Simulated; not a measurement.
Where the states of LaHg lie

```
La Hg
1.0
     3.89794    0.00000    0.00000
     0.00000    3.89794    0.00000
     0.00000    0.00000    3.89794
La Hg
1 1
Direct
  0.50000 0.50000 0.50000
  0.00000 0.00000 0.00000
```

Structure from Materials Project entry mp-734 (possibly hypothetical), not relaxed further.

Spin–orbit coupling is left out, though it moves levels of the heavy atoms by tenths of an eV or more.

All numbers below come from DFT, PBE, all-electron LAPW, scalar-relativistic.

Settings: a Γ-centred 9×9×9 k mesh, Fermi–Dirac smearing of 0.05 eV, basis error target 1 meV/atom, no spin polarisation.

States per eV and cell, averaged over 0.4 eV, from -7.4 to 0.8 eV, with energies (bin centres) from the Fermi level; empty bins are left out. The partial columns, the largest 3 alone, are projections on Löwdin-orthogonalised atomic shells (those that the program's projection atoms carry: the occupied ones and, for some elements, an empty d or f shell; other empty shells have no column), summed over atoms of an element. Weights on diffuse s and p shells depend on that basis and aren't pure angular character.

| E (eV) | total | Hg 5d | La 5d | Hg 6s |
| --- | --- | --- | --- | --- |
| -7.3 | 19.28 | 18.64 | 0.41 | 0.05 |
| -6.9 | 5.73 | 5.63 | 0.04 | 0.03 |
| -6.5 | 0.13 | 0.00 | 0.00 | 0.06 |
| -6.1 | 0.24 | 0.01 | 0.00 | 0.11 |
| -5.7 | 0.36 | 0.01 | 0.02 | 0.19 |
| -5.3 | 0.60 | 0.02 | 0.06 | 0.34 |
| -4.9 | 1.40 | 0.06 | 0.30 | 0.83 |
| -4.5 | 1.89 | 0.10 | 0.56 | 1.11 |
| -4.1 | 0.28 | 0.01 | 0.11 | 0.15 |
| -3.7 | 0.08 | 0.00 | 0.03 | 0.05 |
| -3.3 | 0.02 | 0.00 | 0.01 | 0.01 |
| -2.5 | 0.03 | 0.00 | 0.01 | 0.00 |
| -2.1 | 0.25 | 0.00 | 0.11 | 0.01 |
| -1.7 | 0.69 | 0.01 | 0.43 | 0.02 |
| -1.3 | 1.51 | 0.02 | 0.92 | 0.03 |
| -0.9 | 2.16 | 0.04 | 1.27 | 0.04 |
| -0.5 | 1.31 | 0.03 | 0.81 | 0.04 |
| -0.1 | 2.51 | 0.05 | 1.94 | 0.05 |
| 0.3 | 1.85 | 0.03 | 1.26 | 0.04 |
| 0.7 | 3.30 | 0.03 | 1.89 | 0.07 |

Which of the resolved shells contributes most within 0.3 eV of the Fermi level?

La 5d, with 75 % of all states there; La 4f follows with 7 %.

Where is the centre of the filled Hg 5d states between -14 eV and the top of the filled states?

-7.13 eV from the Fermi level.

Timing: the run behind this (2 atoms in its input) needed 24 s of wall time on one thread of Arm Neoverse V2, with a peak memory of 0.33 GiB. The command was `dft run input.yaml --threads 1 --pin off --max-ram 2048MiB --backend cpu --events-out ev --progress --plain --runs-dir out`. The host was shared, so the time is rough. The program was a development build.
